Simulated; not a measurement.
# Charge transition levels of the Fe on the Al site in AlP, term by term

All numbers below come from DFT PBE, scalar-relativistic, plane waves, PAW. Run with 420 eV cutoff, 2×2×2 k-mesh, shifted by half a step, Gaussian smearing of 0.01 eV, collinear spin.

Host crystal, relaxed:

```yaml
crystal:
  lattice:
    - [3.88762, 0.00000, 0.00000]
    - [-1.94381, 3.36678, 0.00000]
    - [0.00000, 0.00000, 6.38084]
  atoms:
    - { symbol: Al, position: [0.33333, 0.66667, 0.00005] }
    - { symbol: Al, position: [0.66667, 0.33333, 0.50005] }
    - { symbol: P, position: [0.33333, 0.66667, 0.37495] }
    - { symbol: P, position: [0.66667, 0.33333, 0.87495] }
```

The Fe on the Al site was set at (0.333, 0.667, 0.000) of the host cell, in a supercell of 48 sites (1002 Å³), relaxed at fixed cell in each charge q. The host's Kohn–Sham gap is 1.96 eV and its static dielectric constant 10.5 (mean). For each charge: the supercell's free energy over the neutral one with q electrons exchanged at the valence band top, F(q) − F(0) + qE_v; the image-charge term; and the term that aligns the potential far from the defect with the host's.

```
 q F(q) − F(0) + qE_v (eV) image charge (eV) alignment (eV)
+1                   -0.155              0.195          -0.001
 0                    0.000              0.000           0.000
-1                    0.868              0.195          -0.085
```

Problem. Add the terms and find the levels between neighbouring charges, ε(q/q′) = [A(q′) − A(q)]/(q − q′), with and without the two corrections.

Solution. A(q): 0.039 eV for +1, 0.000 eV for 0, 0.977 eV for -1.
```tsv
level	corrected (eV over E_v)	uncorrected (eV)
(+1/0)	-0.04	0.16
(0/-1)	0.98	0.87
```

As a check, a point charge in a simple cubic cell of this volume has q²αe²/(2εL) = 0.195 q² eV (e² = 14.40 eV Å, α = 2.837, L = 10.01 Å); the shape of the real cell and the anisotropy of ε can change it somewhat. The term grows as q², so it pushes donor levels down and acceptor levels up.

Problem. Which of these charges is lowest with the Fermi level at the valence band top, at mid-gap and at the conduction band bottom?

Solution. The line A(q) + qE_F that lies lowest gives the charge: 0 at E_F = 0.00 eV, -1 at E_F = 0.98 eV, -1 at E_F = 1.96 eV. (+1/0) falls outside this Kohn–Sham gap, so the change of charge isn't reached within it; the real gap is usually wider and may hold a localised level, while a level that comes from a carrier in the host's bands only marks the band edge and moves with it. In charge +1, -1 the cell has partly filled levels, from a carrier spread over the host's bands, a defect level that the small cell broadens into a band, or a degenerate defect level that the symmetric start can't split, so the levels beside it are doubtful. In charge +1 the extra carrier may sit in the host's bands, sampled away from their edge; a term of -0.04 eV would put the level beside it at that edge (it also undoes corrections that don't apply to a spread carrier) and isn't included above. Charges beyond those computed could lie lower near the band edges.

Problem. The neutral defect forms at 2.28 eV with atoms taken from and returned to the elements. What are the formation energies at those three Fermi levels, and what share of sites would hold the defect at 1200 K with E_F at mid-gap, if the host still stood at that temperature?

Solution. E_f = E_f(0) + A(q) + qE_F = 2.28, 2.27, 1.29 eV. In the dilute limit the share is exp(−E_f/k_BT) = exp(−2.274/0.1034) = 2.8×10⁻¹⁰, leaving out degeneracy and vibrational entropy. Both elements stand at their elemental potentials, a limit that the host or competing compounds often put out of reach. The small cell and the narrow Kohn–Sham gap leave errors of tenths of an eV or more, which change the share by orders of magnitude.

Timing: 7 of the runs behind this took 1.9 s to 4.9 min of wall time each (median 26 s), on 1 to 4 threads of Arm Neoverse N1 (where recorded). Of these: PBE single point, 26 s on 4 threads; PBE relaxation (3 runs), 4.3 to 4.9 min each on 4 threads. Launch command of the longest: `dft run input.yaml --threads 4 --pin off --max-ram 8192MiB --backend cpu --events-out ev --progress --plain --runs-dir out`. The times give a sense of scale, and aren't a controlled comparison. Some machines were shared with other jobs. The program was a development build.
